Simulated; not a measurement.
## Energy ranking of Zr₅Sb₃ structures

Computed with an electronic-structure code, DFT PBE, scalar-relativistic, plane waves, PAW. Settings: cutoff 420 eV, Γ-centred meshes no coarser than 0.19 Å⁻¹ for metals and 0.3 Å⁻¹ for insulators (2π included), Gaussian smearing.

All energies are static (0 K, no zero-point motion). Only the structures computed here compete, so a lower one can exist. The k mesh leaves about 4 meV/atom of noise in metals. Spin–orbit coupling is left out. No run is spin-polarised.

```csv
#,started from,space group,atoms,V (Å³/atom),ΔE (meV/atom),gap on mesh (eV)
1,database cell,Pnma (No. 62),32,22.9,0,0.00
2,database cell,P6_3/mcm (No. 193),16,22.6,9,0.00
```

The lowest structure: Space group Pnma (No. 62), orthorhombic, a = 10.842 Å, b = 8.876 Å, c = 7.605 Å. Zr on Wyckoff site c (4 atoms of the primitive cell) has 5 Sb at 2.93–3.00 Å and 8 Zr at 3.07–3.56 Å; around Zr on Wyckoff site c (4 atoms of the primitive cell) lie 6 Sb at 2.89–3.14 Å and 2 Zr at 3.16–3.34 Å (next Zr at 3.69 Å); Zr on Wyckoff site c (4 atoms of the primitive cell) is coordinated by 3 Sb at 2.84–2.95 Å, 2 Sb at 3.15 Å and 2 Zr at 3.22 Å (next Zr at 3.35 Å); around Zr on Wyckoff site d (8 atoms of the primitive cell) lie 2 Sb at 2.86–2.92 Å, 2 Zr at 3.07–3.22 Å and 3 Sb at 3.12–3.15 Å (next Zr at 3.35 Å); Sb on Wyckoff site c (4 atoms of the primitive cell) is coordinated by 7 Zr at 2.84–2.93 Å and 1 Zr at 3.14 Å. Its energy against the elements is -0.69 eV/atom. Energies over the elements count from the lowest elemental structures computed at the same level, with no empirical corrections.

Space group Pnma (No. 62). a = 10.842 Å, b = 8.876 Å, c = 7.605 Å, α = 90.00°, β = 90.00°, γ = 90.00°
| atom | site | symmetry | x | y | z |
| --- | --- | --- | --- | --- | --- |
| Zr | 4c | .m. | 0.5035 | 0.7500 | 0.4738 |
| Zr | 4c | .m. | 0.2330 | 0.7500 | 0.3183 |
| Zr | 4c | .m. | 0.7117 | 0.2500 | 0.1734 |
| Zr | 8d | 1 | 0.4469 | 0.4437 | 0.1990 |
| Sb | 4c | .m. | 0.4741 | 0.7500 | 0.0901 |
| Sb | 8d | 1 | 0.1783 | 0.0077 | 0.0650 |

The second: Space group P6_3/mcm (No. 193), hexagonal, a = 8.501 Å, c = 5.787 Å. Zr on Wyckoff site g (6 atoms of the primitive cell) has 5 Sb at 2.90–3.11 Å and 10 Zr at 3.54–3.73 Å; Zr on Wyckoff site d (4 atoms of the primitive cell) is coordinated by 2 Zr at 2.89 Å, 6 Sb at 3.01 Å and 6 Zr at 3.54 Å; Sb is coordinated by 9 Zr at 2.90–3.11 Å and 2 Sb at 3.47 Å.

Run times: 6 of the runs behind this (inputs of 2 to 32 atoms) took 11 s to 5.5 min of wall time each (median 43 s), on 1 to 4 threads of AMD EPYC 9B45 (Zen 5) or Intel Xeon 6975P-C (Granite Rapids), where recorded. Launch command of the longest: `dft run input.yaml --threads 1 --pin off --max-ram 2560MiB --backend cpu --events-out ev --progress --plain --runs-dir out`. Some hosts were shared, so the times are rough. The program was a development build.
